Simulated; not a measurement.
# ZrO2 (P2_1/c): the equilibrium volume

At what volume is ZrO2 (P2_1/c) free of pressure?

Program: an electronic-structure code. Level of theory: DFT PBE, scalar-relativistic, plane waves, PAW. These are calculated values, not measurements.

3 further runs of the same task are left out: 3 set aside as unsound or not needed. Runs told in other sessions of the task aren't counted.

## Step 1: The starting structure

It takes space group P2_1/c (No. 14, monoclinic). Conventional cell: a = 5.154 Å, b = 5.228 Å, c = 5.330 Å, α = 90.00°, β = 99.44°, γ = 90.00°. Around Zr (site symmetry 1) lie 7 O at 2.06 to 2.26 Å. O (site symmetry 1) has 3 Zr at 2.06 to 2.16 Å in its first shell of neighbours. O (site symmetry 1) has 4 Zr at 2.16 to 2.26 Å in its first shell of neighbours.

Coordinates:

```
CELL_PARAMETERS angstrom
5.15399 0.00000 0.00000
0.00000 5.22811 0.00000
-0.87387 0.00000 5.25757
ATOMIC_POSITIONS crystal
Zr 0.72369 0.95785 0.79040
Zr 0.72369 0.54215 0.29040
Zr 0.27631 0.45785 0.70960
Zr 0.27631 0.04215 0.20960
O 0.06921 0.16629 0.84383
O 0.06921 0.33371 0.34383
O 0.55070 0.25742 0.02140
O 0.44930 0.75742 0.47860
O 0.55070 0.24258 0.52140
O 0.44930 0.74258 0.97860
O 0.93079 0.66629 0.65617
O 0.93079 0.83371 0.15617
```

## Step 2: The first run (PBE, 4×4×4 mesh)

input.yaml

```yaml
crystal:
  lattice:
    - [5.1539878368, 0.0, 0.0]
    - [0.0, 5.22810872, 0.0]
    - [-0.8738660202, 0.0, 5.2575678148]
  atoms:
    - { symbol: Zr, position: [0.72369083, 0.95785343, 0.79040241] }
    - { symbol: Zr, position: [0.72369083, 0.54214657, 0.29040241] }
    - { symbol: Zr, position: [0.27630917, 0.45785343, 0.70959759] }
    - { symbol: Zr, position: [0.27630917, 0.04214657, 0.20959759] }
    - { symbol: O, position: [0.0692086, 0.16628806, 0.84382813] }
    - { symbol: O, position: [0.0692086, 0.33371194, 0.34382813] }
    - { symbol: O, position: [0.55069697, 0.25742044, 0.02139567] }
    - { symbol: O, position: [0.44930303, 0.75742044, 0.47860433] }
    - { symbol: O, position: [0.55069697, 0.24257956, 0.52139567] }
    - { symbol: O, position: [0.44930303, 0.74257956, 0.97860433] }
    - { symbol: O, position: [0.9307914, 0.66628806, 0.65617187] }
    - { symbol: O, position: [0.9307914, 0.83371194, 0.15617187] }
basis:
  ecutwfc: 420
kpoints:
  mp_grid: { grid: [4, 4, 4] }
hamiltonian:
  xc: pbe
scf:
  occupations: { method: gaussian, width: 0.1 }
output:
  forces: true
  stress: true
  eigenvalues: true
```

The run is started by

```bash
> dft run input.yaml --threads 8 --pin off --max-ram 16384MiB --backend cpu --events-out ev --progress --plain --runs-dir out
```

The program printed:

```text
Warning: RAYON_NUM_THREADS=8 ignored (pool sized by the plan → 8); use --threads N
Engine: dft, aarch64-unknown-linux-gnu
Pseudopotentials: kind: paw
Pseudopotential: Zr, paw, valence charge 12, recommended cutoff 420 eV (normal), Zr.paw
Pseudopotential: O, paw, valence charge 6, recommended cutoff 420 eV (normal), O.paw
Functional definition: PBE
  parameter kappa = 0.804
  parameter beta = 0.06672455060314922
  exchange = pbe_x(kappa = kappa, mu = beta*pi^2/3)
  correlation = pbe_c(beta = beta)
Crystal: 12 atoms, lattice volume = 141.668 Å³
Basis set: ecut = 420 eV, 2769 PW (Γ), exchange–correlation on 72×72×72 points (8 copies of the dense FFT grid, shifted against one another)
Bands: 60, of which v1, the nominal top of the filled ones, is band 48 counted from 1 (47 counted from 0)
Symmetry: 4 space group operations
Space group: P21/c (ITA 14), of the structure as read, at distance tolerance 5.2e-5 Å
k-points: 30 of 64
Non-local potential: Zr, projectors of the file, l = 0: 3, l = 1: 2, l = 2: 2, l = 3: 2
Non-local potential: O, projectors of the file, l = 0: 2, l = 1: 2, l = 2: 1
PAW form: soft (Blöchl's): semilocal exchange-correlation on the pseudo side does not see the compensation charge
PAW one-centre angular grid: Zr, 590 points (default); XC on 64 Gauss nodes
PAW one-centre angular grid: O, 110 points (default); XC on 64 Gauss nodes
Initial density: superposition of atomic densities (neutral atoms: chi_scale 0, normalization atom), corrected by the library's trained network
Initial wavefunctions: pseudopotential atomic-orbital guess
Functional: x = pbe(κ = 0.804, μ = 0.2195149727645171), c = pbe(β = 0.06672455060314922)
SCF iter   1: F=—  HF=-21296.107205 eV  |F-HF|=—  |Δ(HF+E_count)|=         —  Δρ=3.47e-3  dr2=5.65e-3  ethr=1.77e-3  ⟨swp⟩=4.8  Hψ=6834  notcnv=0
preconditioner: auto → Resta (q_TF=auto, 2.557 Å⁻¹)  ε∞=4.1  [insulator: Δε(μ)=3.654 eV  Ē_g=16.681 eV  σ=0.100 eV  W_gap=1.00  n_scr=34 (ndim 8)  ℏωp=29.3 eV  f_vac=0.028  D(μ)=0.00/eV (n_scr^D=0)  ε∞_Penn≈4.1]
SCF iter   2: F=—  HF=-21296.107790 eV  |F-HF|=—  |Δ(HF+E_count)|=   5.85e-4  Δρ=1.80e-3  dr2=1.14e-3  ethr=5.89e-6  ⟨swp⟩=2.0  Hψ=3504  notcnv=0
SCF iter   3: F=—  HF=-21296.108747 eV  |F-HF|=—  |Δ(HF+E_count)|=   9.57e-4  Δρ=7.40e-4  dr2=3.10e-4  ethr=1.19e-6  ⟨swp⟩=2.0  Hψ=2512  notcnv=0
automatic band count: iteration 3 solves 57 bands in place of 60: the levels show a gap, and the empty bands left out lie too high to hold charge; the band table lists the bands solved (type scf.n_extra_bands for more)
SCF iter   4: F=—  HF=-21296.108997 eV  |F-HF|=—  |Δ(HF+E_count)|=   2.50e-4  Δρ=9.10e-5  dr2=6.62e-6  ethr=3.23e-7  ⟨swp⟩=2.0  Hψ=2570  notcnv=0
SCF iter   5: F=—  HF=-21296.108950 eV  |F-HF|=—  |Δ(HF+E_count)|=   4.72e-5  Δρ=4.81e-5  dr2=2.59e-6  ethr=6.90e-9  ⟨swp⟩=2.0  Hψ=2936  notcnv=0
SCF iter   6: F=—  HF=-21296.108950 eV  |F-HF|=—  |Δ(HF+E_count)|=   7.60e-8  Δρ=1.61e-5  dr2=3.46e-7  ethr=2.69e-9  ⟨swp⟩=2.0  Hψ=2460  notcnv=0
SCF iter   7: F=-21296.108950 eV  HF=-21296.108950 eV  |F-HF|=2.49e-8  |Δ(HF+E_count)|=   1.08e-7  Δρ=4.22e-6  dr2=2.65e-8  ethr=1.04e-10  ⟨swp⟩=8.8  Hψ=6340  notcnv=0
SCF 1 converged in 7 iterations: F = -21296.108950 eV  dr2 = 2.65e-8
SCF converged after 7 iterations
Free energy (F): -21296.108950 eV
Harris-Foulkes:  -21296.108950 eV  (|F-HF|=2.49e-8)
Internal energy: -21296.108950 eV  (E = F + TS)
E sigma→0 (E₀):  -21296.108950 eV
Fermi energy:    12.231441 eV
--- Per-component energies (eV) ---
  E_band       = -372.181692
  E_kinetic    = 2749.477590
  E_local      = -5101.550518  (includes V_loc(G=0)·N_el)
  E_nonlocal   = 685.667592
  E_hartree    = 1712.183205
  E_xc         = -1246.877746
  E_vxc        = -1529.873660  (∫ρ·V_xc dr)
  E_paw        = -13075.778204  (= ΣΔE_a)
  E_vpaw       = -600.294711  (= ΣTr[D̂ρ^β])
  E_aug_tail   = 0.019913  (compensation charges beyond the density's cutoff)
  E_ewald      = -7019.250783
  E_smearing   = -0.000000  (= −TS)
  E_closure    = 0.000000  (closes the sum)
  Σ components = -21296.108950   (vs F -21296.108950, Δ=0.00e0)
--- Forces (eV/Å), atoms counted from 1 ---
  atom   1  Zr    -0.03314237    -0.02648269    -0.02239697
  atom   2  Zr    -0.03314237     0.02648269    -0.02239697
  atom   3  Zr     0.03314237    -0.02648269     0.02239697
  atom   4  Zr     0.03314237     0.02648269     0.02239697
  atom   5  O     -0.01913836     0.00723713    -0.03064266
  atom   6  O     -0.01913836    -0.00723713    -0.03064266
  atom   7  O      0.02826273     0.00508529     0.01179033
  atom   8  O     -0.02826273     0.00508529    -0.01179033
  atom   9  O      0.02826273    -0.00508529     0.01179033
  atom  10  O     -0.02826273    -0.00508529    -0.01179033
  atom  11  O      0.01913836     0.00723713     0.03064266
  atom  12  O      0.01913836    -0.00723713     0.03064266
  max |Σ_I F_I| component: 6.94e-18 eV/Å
--- Stress (GPa, compression-positive) ---
        3.433799       0.000000       0.019208
        0.000000       3.391703      -0.000000
        0.019207      -0.000000       3.340279
  P = ⅓ Tr σ = 3.3886 GPa (33.886 kbar)
--- Band table (eV; the first three rows and the last of 30) ---
  k-point 0: bands = ["-37.1296", "-37.0689", "-37.0616", "-37.0604", "-15.7599", "-15.6987", "-15.6959", "-15.3682", "-15.2769", "-15.2253", "-15.1653", "-15.1333", "-15.0943", "-15.0701", "-15.0235", "-14.9467", "-7.1618", "-6.1898", "-6.0098", "-5.9349", "-5.4135", "-5.3274", "-5.1187", "-5.0070", "5.4414", "5.4472", "5.9126", "6.0500", "6.0569", "6.4090", "7.1962", "7.3491", "7.6266", "7.8065", "7.8983", "7.9542", "8.5503", "8.6160", "8.6371", "8.6640", "8.8275", "9.2674", "9.3127", "9.5948", "9.7974", "9.9069", "10.2185", "10.4062", "14.4336", "14.7779", "15.0746", "15.3408", "15.3883", "15.8091", "15.9515", "16.2173", "16.2551"]
  k-point 1: bands = ["-37.1204", "-37.0766", "-37.0618", "-37.0617", "-15.7054", "-15.6461", "-15.6082", "-15.4245", "-15.3649", "-15.1799", "-15.1761", "-15.1549", "-15.1020", "-15.0650", "-15.0362", "-15.0333", "-6.9240", "-6.1228", "-5.9967", "-5.9267", "-5.4787", "-5.4040", "-5.2422", "-5.0734", "5.5897", "5.7307", "6.0284", "6.1843", "6.4276", "6.6300", "7.0158", "7.2794", "7.3234", "7.7541", "7.8856", "8.0399", "8.1870", "8.4133", "8.5143", "8.7228", "8.9276", "9.0330", "9.2241", "9.4831", "9.7755", "9.8490", "10.0548", "10.1818", "14.5052", "14.8020", "14.8333", "15.2130", "15.7302", "15.8123", "16.1883", "16.2100", "16.4305"]
  k-point 2: bands = ["-37.0982", "-37.0982", "-37.0620", "-37.0620", "-15.5637", "-15.5637", "-15.5285", "-15.5285", "-15.3665", "-15.3665", "-15.1328", "-15.1328", "-15.1191", "-15.1191", "-15.0567", "-15.0567", "-6.3684", "-6.3684", "-5.9959", "-5.9959", "-5.4434", "-5.4434", "-5.2794", "-5.2794", "5.9421", "5.9421", "6.3733", "6.3733", "6.7239", "6.7239", "7.0305", "7.0305", "7.4055", "7.4055", "7.7064", "7.7064", "8.0845", "8.0845", "8.5884", "8.5884", "8.9113", "8.9113", "9.4099", "9.4099", "9.6695", "9.6695", "9.9584", "9.9584", "14.6609", "14.6609", "14.9326", "14.9326", "15.8642", "15.8642", "16.3325", "16.3325", "16.4796"]
  k-point 29: bands = ["-37.0884", "-37.0884", "-37.0717", "-37.0717", "-15.7231", "-15.7231", "-15.6691", "-15.6691", "-15.1672", "-15.1672", "-15.0961", "-15.0961", "-15.0812", "-15.0812", "-15.0078", "-15.0078", "-6.4760", "-6.4760", "-6.2226", "-6.2226", "-5.2423", "-5.2423", "-5.1304", "-5.1304", "6.1666", "6.1666", "6.4584", "6.4584", "6.6451", "6.6451", "7.0244", "7.0244", "7.7232", "7.7232", "7.8053", "7.8053", "8.2135", "8.2135", "8.3292", "8.3292", "8.9433", "8.9433", "9.2189", "9.2189", "9.4047", "9.4047", "9.7366", "9.7366", "14.5202", "14.5202", "15.0465", "15.0465", "15.4156", "15.4156", "15.7611", "15.7611", "16.5843"]
```

Wall time 2.8 s (8 threads of Arm Neoverse V1, shared host); peak memory 0.78 GiB.

Read off: volume 11.806 Å³/atom, pressure 3.39 GPa, mesh gap 3.65 eV.

(Continued in part 2 of 2.)
